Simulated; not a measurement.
**FeAs2: the cell at several levels of theory**

The task here is to estimate one member of a computed series from the others.

Code: an electronic-structure code. PAW datasets, plane waves, zero pressure. No spin polarisation and no zero-point or thermal motion.

## The structure to begin with

It is orthorhombic, Pnnm (No. 58); conventional cell a = 5.246 Å, b = 5.960 Å, c = 2.874 Å, 14.98 Å³ an atom. Fe has 6 As at 2.36 Å; As has 3 Fe at 2.36 Å and 1 As at 2.49 Å.

As a file:

```
Fe As
1.0
     5.24610    0.00000    0.00000
     0.00000    5.96022    0.00000
     0.00000    0.00000    2.87388
Fe As
2 4
Direct
  0.00000 0.00000 0.00000
  0.50000 0.50000 0.50000
  0.17883 0.36277 0.00000
  0.82117 0.63723 0.00000
  0.67883 0.13723 0.50000
  0.32117 0.86277 0.50000
```

The first run:

input.yaml reads:

```yaml
crystal:
  lattice:
    - [5.24609782, 0.0, 0.0]
    - [0.0, 5.96021767, 0.0]
    - [0.0, 0.0, 2.87388077]
  atoms:
    - { symbol: Fe, position: [0.0, 0.0, 0.0] }
    - { symbol: Fe, position: [0.5, 0.5, 0.5] }
    - { symbol: As, position: [0.17883368, 0.36276647, 0.0] }
    - { symbol: As, position: [0.82116632, 0.63723353, 0.0] }
    - { symbol: As, position: [0.67883368, 0.13723353, 0.5] }
    - { symbol: As, position: [0.32116632, 0.86276647, 0.5] }
kpoints:
  mp_grid: { grid: [4, 4, 8] }
hamiltonian:
  xc: pbe
scf:
  occupations: { method: fermi_dirac, width: 0.02 }
relax:
  f_tol: 0.005
  cell: {}
```

The run is started by

```
dft run input.yaml --threads 4 --pin off --max-ram 5529MiB --backend cpu --events-out ev --progress --plain --runs-dir out
```

Steps of the session up to this table: PBE: cell and atoms; Relaxation with r2SCAN; PBEsol: cell and atoms; Relaxation with LDA.

One of the session's tables, all rows but one given; the rest of the session is left out.

It belongs to the step «The cells side by side». 

| level | a (Å) | b (Å) | c (Å) | volume (Å³/atom) |
| --- | --- | --- | --- | --- |
| PBE | ? | ? | ? | ? |
| r2SCAN | 5.250 | 5.967 | 2.872 | 14.996 |
| PBEsol | 5.244 | 5.907 | 2.840 | 14.661 |
| LDA | 5.203 | 5.859 | 2.822 | 14.338 |

Q: Estimate the row for PBE from the others.

As computed: a (Å): 5.304; b (Å): 5.989; c (Å): 2.886; volume (Å³/atom): 15.277. In the column «a (Å)» it is the highest.

What this shows: From the start to the first minimum the volume moved by +2.0 %. The volume runs from LDA (least) to PBE (most), a spread of 6.6 %, or 2.1 % in length if all axes shared it alike.

Wall times with 6 atoms in the input: PBE relaxation, 18 s; PBEsol relaxation, 20 s; LDA relaxation, 21 s; r2SCAN relaxation, 54 s. They ran on 4 threads of Arm Neoverse V1. This isn't a like-for-like benchmark. The hosts were shared with other jobs. The program was a development build.
